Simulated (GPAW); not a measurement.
# Fe2B (I4/mcm) in GPAW: reference runs

Reference runs on Fe2B: the cell as given.

All numbers are computed with GPAW 26.7.0; they aren't measurements. Logs are shortened: lines on timing, memory, paths and dates and some standing lists are left out, and cuts for length are marked. The log counts tension as positive stress, the text compression.

## 1. The crystal as given

The structure is tetragonal, space group I4/mcm (No. 140). Conventional cell: a = 5.099 Å, b = 5.099 Å, c = 4.240 Å, α = 90.00°, β = 90.00°, γ = 90.00°. Fe (site symmetry m2m) has 4 B at 2.18 Å and 3 Fe at 2.41 to 2.43 Å as nearest neighbours. B (site symmetry 422) is surrounded by 2 B at 2.12 Å and 8 Fe at 2.18 Å.

## 2. Single point, PBEsol, collinear spin, ferromagnetic start

run.py reads:

```python
from ase import Atoms
from ase.dft.bandgap import bandgap
from ase.io import write
from ase.units import Bohr, GPa
from gpaw import GPAW, PW, setup_paths
from gpaw.elf import elf_from_dft_calculation

setup_paths.insert(0, '.')

atoms = Atoms(['Fe', 'Fe', 'Fe', 'Fe', 'B', 'B'],
              cell=[[-2.5495, 2.5495, 2.12],
                    [2.5495, -2.5495, 2.12],
                    [2.5495, 2.5495, -2.12]],
              scaled_positions=[[0.667, 0.833, 0.5],
                                [0.833, 0.333, 0.166],
                                [0.333, 0.167, 0.5],
                                [0.167, 0.667, 0.834],
                                [0.25, 0.25, 0.0],
                                [0.75, 0.75, 0.0]],
              pbc=True)
atoms.set_initial_magnetic_moments([3.0, 3.0, 3.0, 3.0, 0.0, 0.0])

calc = GPAW(mode=PW(800),
            xc='PBEsol',
            kpts={'size': (8, 8, 8), 'gamma': True},
            occupations={'name': 'fermi-dirac', 'width': 0.05},
            nbands=40,
            convergence={'density': 1e-05, 'energy': 1e-05},
            maxiter=150,
            txt='gpaw.txt')
atoms.calc = calc
energy = atoms.get_potential_energy()
forces = atoms.get_forces()
stress = atoms.get_stress()
calc.write('gs.gpw')
write('result.traj', atoms)
print(f'Energy: {energy:.6f} eV')
print('Forces (eV/A):')
print(forces.round(4))
print('Stress (GPa):', (stress / GPa).round(3))
print('Moments:', calc.get_magnetic_moments().round(3))
print('Fermi level:', round(calc.get_fermi_level(), 4), 'eV')
print(f'Gap: {bandgap(calc)[0]:.4f} eV, direct: {bandgap(calc, direct=True)[0]:.4f} eV')

# fields on the real-space grid
write('density.cube', atoms, data=calc.get_pseudo_density() * Bohr**3)
write('potential.cube', atoms, data=calc.get_electrostatic_potential())
write('spin.cube', atoms, data=(calc.get_pseudo_density(spin=0) - calc.get_pseudo_density(spin=1)) * Bohr**3)
write('elf.cube', atoms, data=elf_from_dft_calculation(calc).data)
```

Potentials or basis: PAW data sets generated in the run's folder for this functional, pw.

Run with:

```bash
$ gpaw-setup -f PBEsol B Fe
$ OMP_NUM_THREADS=1 python run.py
```

gpaw.txt:

```text
__  _  _
 | _ |_)|_||  |
 |__||  | ||/\| - 26.7.0

Input parameters:
  mode=PW(ecut=800.0),
  convergence={'density': 1e-05, 'energy': 1e-05},
  kpts=MonkhorstPack(size=(8, 8, 8), gamma=True),
  maxiter=150,
  nbands=40,
  occupations=Occupations(name='fermi-dirac', width=0.05),
  xc=XC(name='PBEsol')

Diagonalizing LCAO Hamiltonian
Converting LCAO to pw mode

         B
        Fe    Fe

         B
            Fe    Fe

Atoms  # Å, Bohr magnetons
|   | symbol |         x |        y |        z |    initial magnetic moments |
|---|--------|-----------|----------|----------|-----------------------------|
| 0 |     Fe |  1.697967 | 0.851533 | 2.120000 | ( 0.0000,  0.0000,  3.0000) |
| 1 |     Fe | -0.851533 | 1.697967 | 2.120000 | ( 0.0000,  0.0000,  3.0000) |
| 2 |     Fe |  0.851533 | 1.697967 | 0.000000 | ( 0.0000,  0.0000,  3.0000) |
| 3 |     Fe |  3.401033 | 0.851533 | 0.000000 | ( 0.0000,  0.0000,  3.0000) |
| 4 |      B |  0.000000 | 0.000000 | 1.060000 | ( 0.0000,  0.0000,  0.0000) |
| 5 |      B |  0.000000 | 0.000000 | 3.180000 | ( 0.0000,  0.0000,  0.0000) |

Unit cell  # Å
| periodic |         x |         y |         z |  lengths |     angles |
|----------|-----------|-----------|-----------|----------|------------|
|      yes | -2.549500 |  2.549500 |  2.120000 | 4.182619 | 104.886585 |
|      yes |  2.549500 | -2.549500 |  2.120000 | 4.182619 | 104.886585 |
|      yes |  2.549500 |  2.549500 | -2.120000 | 4.182619 | 119.090267 |

Number of symmetries: 8
Symmetry operations  # r_c * U_cc + t_c -> r_c
|   | kind |            matrix            |
|---|------|------------------------------|
| 0 |  C4  |  1, 1, 1,  0, 0,-1, -1, 0, 0 |
| 1 |  E   |  1, 0, 0,  0, 1, 0,  0, 0, 1 |
| 2 |  C2  |  0, 1, 0,  1, 0, 0, -1,-1,-1 |
| 3 |  S4  |  0, 0, 1, -1,-1,-1,  0, 1, 0 |
| 4 |  C4  |  0, 0,-1,  1, 1, 1,  0,-1, 0 |
| 5 |  σ   |  0,-1, 0, -1, 0, 0,  1, 1, 1 |
| 6 |  i   | -1, 0, 0,  0,-1, 0,  0, 0,-1 |
| 7 |  S4  | -1,-1,-1,  0, 0, 1,  1, 0, 0 |

BZ-sampling:
  Number of BZ points: 512
  Number of IBZ points: 78

  Monkhorst-Pack size: [8, 8, 8]
  Monkhorst-Pack shift: [0.0625, 0.0625, 0.0625]

K-points  # in reciprocal-cell coordinates
|     |                                coordinates |     weight |
|-----|--------------------------------------------|------------|
|   0 | (  0.00000000,   0.00000000,   0.00000000) | 0.00195312 |
|   1 | (  0.12500000,  -0.12500000,   0.00000000) | 0.00781250 |
|   2 | (  0.12500000,  -0.12500000,   0.12500000) | 0.00781250 |
|   3 | (  0.12500000,   0.00000000,   0.00000000) | 0.01562500 |
|   4 | (  0.12500000,   0.12500000,  -0.12500000) | 0.00390625 |
|   5 | (  0.25000000,  -0.25000000,  -0.12500000) | 0.00781250 |
|   6 | (  0.25000000,  -0.25000000,   0.00000000) | 0.00781250 |
|   7 | (  0.25000000,  -0.25000000,   0.12500000) | 0.00781250 |
|   8 | (  0.25000000,  -0.25000000,   0.25000000) | 0.00781250 |
|   9 | (  0.25000000,  -0.12500000,  -0.12500000) | 0.01562500 |
| ... |                                            |            |
|  77 | (  0.50000000,   0.50000000,   0.50000000) | 0.00195312 |

Plane wave coefficients: 2861
Cutoff: 800.0 eV

Spin-components: 2 (collinear spins)
Bands:           40
Projectors:      34
Spin-degeneracy: 1
Datatype:        complex128

Parallelization:
  kpt:    1
  domain: 1
  band:   1

Density:
  Valence electrons: 38.0
  Components: 2
  Grid points: [28 28 28]
  Charge: 0.0  # |e|

Potential:
  Grid points: [28 28 28]

species:
  Fe:
    name:    Iron
    Z:       26.0
    valence: 8
    core:    18
    charge:  0.0  # [|e|]
    compensation charges:
      type: gauss
      rc: 0.33  # [Å]
      lmax: 2
    cutoffs:
      filter: 2.06  # [Å]
      core: 2.67  # [Å]
    projectors
    | kind |    occ | energy [eV] | rcut [Å] |
    |------|--------|-------------|----------|
    |   4s |  2.000 |      -5.310 |    1.164 |
    |   4p |  0.000 |      -1.300 |    1.058 |
    |   3d |  6.000 |      -7.529 |    1.058 |
    |    s |        |      21.902 |    1.164 |
    |    p |        |      25.911 |    1.058 |
    |    d |        |      19.682 |    1.058 |

    Using partial waves for Fe as LCAO basis

  B:
    name:    Boron
    Z:       5.0
    valence: 3
    core:    2
    charge:  0.0  # [|e|]
    compensation charges:
      type: gauss
      rc: 0.20  # [Å]
      lmax: 2
    cutoffs:
      filter: 1.14  # [Å]
      core: 1.42  # [Å]
    projectors
    | kind |    occ | energy [eV] | rcut [Å] |
    |------|--------|-------------|----------|
    |   2s |  2.000 |      -9.361 |    0.635 |
    |   2p |  1.000 |      -3.555 |    0.635 |
    |    s |        |      17.850 |    0.635 |
    |    p |        |      23.657 |    0.635 |
    |    d |        |       0.000 |    0.635 |

    Using partial waves for B as LCAO basis

Reference energy: -139680.313093  # eV

eigensolver:
  PPCG
  Converge bands: occupied
  niter=2

density mixing:
  MSR1-Mixer
  Pratt-step length: 0.05
  Maximum mixing coefficient: 0.75
  Old densities: 10
  SVD Regularization: 0.005
  Good broyden scale: 1.0
  Trust region scale: 1.0
  Backstep threshold: 4.0
  History deletion threshold: 6.0
  Fourier metric: weight=20.0, sigma=0.015

occupation numbers:
  Fermi-Dirac:
    width: 0.0500  # eV

poisson solver:
  ecut: 6400.0  # eV

xc functional:
  name: PBEsol with 2 nearest neighbor stencil

convergence criteria:
- Maximum integral of absolute [dens]ity change: 1e-05 electrons / valence electron
- Maximum [total energy] change in last 3 cyles: 1e-05 eV / valence electron
- Maximum integral of absolute [eigenst]ate change: 4e-08 eV^2 / valence electron
maximum number of iterations: 150

SCF iterations
|iter     | |      energy | eigst |  dens |  magmom |
|---------|-|-------------|-------|-------|---------|
|iter:   1| |  -54.942423 | +0.49 |       | +12.0222|
|iter:   2| |  -54.815054 | -1.53 | -0.84 | +11.8714|
|iter:   3| |  -55.081565 | -1.22 | -0.87 | +10.1064|
|iter:   4| |  -54.945390 | -1.95 | -1.08 |  +9.6325|
|iter:   5| |  -55.085183 | -2.48 | -1.35 |  +8.1949|
|iter:   6| |  -55.098325 | -3.31 | -1.86 |  +7.4388|
|iter:   7| |  -55.104330 | -3.76 | -2.02 |  +7.3210|
|iter:   8| |  -55.104643 | -4.22 | -2.30 |  +7.3743|
|iter:   9| |  -55.104679c| -5.41 | -3.08 |  +7.3845|
|iter:  10| |  -55.104678c| -6.48 | -3.71 |  +7.3861|
|iter:  11| |  -55.104677c| -7.60c| -4.43 |  +7.3870|
|iter:  12| |  -55.104677c| -8.00c| -5.04c|  +7.3869|

Converged in 12 steps
Energy contributions relative to reference atoms: (reference = -139680.313093)

Energy contributions:
  Kinetic:          24.613378
  Coulomb:         -20.524766
  Zero:              0.464652
  External:          0.000000
  Xc:              -59.639360
  Entropy:          -0.037163
  Spinorbit:         0.000000
  ----------------------------
  Free energy:     -55.123259
  Extrapolated:    -55.104677

dipole moment: (-7.857968, -7.857968, 6.534099)  # |e|*Ang

Total magnetic moment: (0.000000, 0.000000, 7.386897)

Local magnetic moments
|        x |        y |         z |
|----------|----------|-----------|
| 0.000000 | 0.000000 |  1.924388 |  # Fe   0
| 0.000000 | 0.000000 |  1.924388 |  # Fe   1
| 0.000000 | 0.000000 |  1.924388 |  # Fe   2
| 0.000000 | 0.000000 |  1.924388 |  # Fe   3
| 0.000000 | 0.000000 | -0.047795 |  # B    4
| 0.000000 | 0.000000 | -0.047795 |  # B    5

Fermi level: 11.069
Eigenvalues  # (at kpt = [0.000, 0.000, 0.000])
| band index |      eig [eV] | occ [0-1] |      eig [eV] | occ [0-1] |
|------------|---------------|-----------|---------------|-----------|
|          0 |        -1.102 |     1.000 |        -1.066 |     1.000 |
|        ... |               |           |               |           |
|         10 |         7.418 |     1.000 |         8.567 |     1.000 |
|         11 |         7.738 |     1.000 |         8.983 |     1.000 |
|         12 |         8.631 |     1.000 |        10.373 |     1.000 |
|         13 |         8.750 |     1.000 |        10.614 |     1.000 |
|         14 |         9.114 |     1.000 |        10.893 |     0.971 |
|         15 |         9.260 |     1.000 |        11.238 |     0.033 |
[... 8 lines left out ...]
|         24 |        14.036 |     0.000 |        15.102 |     0.000 |
|         25 |        14.036 |     0.000 |        15.102 |     0.000 |
|        ... |               |           |               |           |
|         39 |        26.284 |     0.000 |        26.326 |     0.000 |

No gap
No difference between direct/indirect transitions

Forces  # eV/Ang
|        x |        y |        z |
|----------|----------|----------|
|  0.03603 | -0.03603 |  0.00000 |  # Fe   0
|  0.03603 |  0.03603 |  0.00000 |  # Fe   1
| -0.03603 |  0.03603 |  0.00000 |  # Fe   2
| -0.03603 | -0.03603 |  0.00000 |  # Fe   3
| -0.00000 |  0.00000 |  0.00000 |  # B    4
|  0.00000 |  0.00000 | -0.00000 |  # B    5

Stress tensor  # eV/Ang^3
|         x |        y |         z |
|-----------|----------|-----------|
|  0.079701 | 0.000000 | -0.000000 |
|  0.000000 | 0.079701 |  0.000000 |
| -0.000000 | 0.000000 |  0.064470 |

# Writing to gs.gpw (mode='')
```

It took 9.8 min on 1 thread of Intel Xeon Platinum 8175M at 2.50GHz (Skylake/Cascade Lake), shared host; peak memory 0.53 GiB.

What came out:

```
Free energy            : -55.1233 eV
Pressure               : -12.0 GPa
Largest force          : 0.051 eV/Å
Band gap on the k mesh : none (metal or under the smearing width)
Net moment             : 7.39 μB per cell
Site moments           : Fe +1.92; B -0.05 μB
```

Forces in eV/Å, atoms in the order of the input:
```
Fe   0.036 -0.036  0.000
Fe   0.036  0.036  0.000
Fe  -0.036  0.036  0.000
Fe  -0.036 -0.036  0.000
B    0.000  0.000  0.000
B    0.000  0.000  0.000
```

Levels at points of the mesh, in eV from the Fermi level:
Spin up:
```tsv
k point	band 19	band 20	band 21	band 22	band 23	band 24	band 25	band 26	band 27	band 28
(0.00, 0.00, 0.00)	-1.00	-1.00	-0.56	0.42	1.48	1.48	2.97	2.97	4.17	4.27
(0.50, 0.00, 0.50)	-0.90	-0.90	-0.69	-0.69	-0.34	-0.34	2.03	2.03	6.08	6.08
(0.50, 0.50, 0.00)	-1.12	-0.68	-0.53	-0.38	0.68	1.24	1.68	2.41	5.00	6.66
(0.50, 0.50, 0.50)	-1.26	-0.71	-0.71	-0.38	-0.32	-0.15	-0.15	1.59	6.40	6.40
```
Spin down:
```
           k point  band 12  band 13  band 14  band 15  band 16  band 17  band 18  band 19
(0.00, 0.00, 0.00)    -2.09    -0.70    -0.46    -0.18     0.17     0.17     0.49     0.87
(0.50, 0.00, 0.50)    -1.83    -1.41    -1.41     0.08     0.08     0.83     0.83     1.00
(0.50, 0.50, 0.00)    -1.74    -0.53    -0.49    -0.42     0.02     0.12     0.34     1.02
(0.50, 0.50, 0.50)    -1.22    -1.20    -1.18    -0.50    -0.10     0.18     0.18     0.79
```
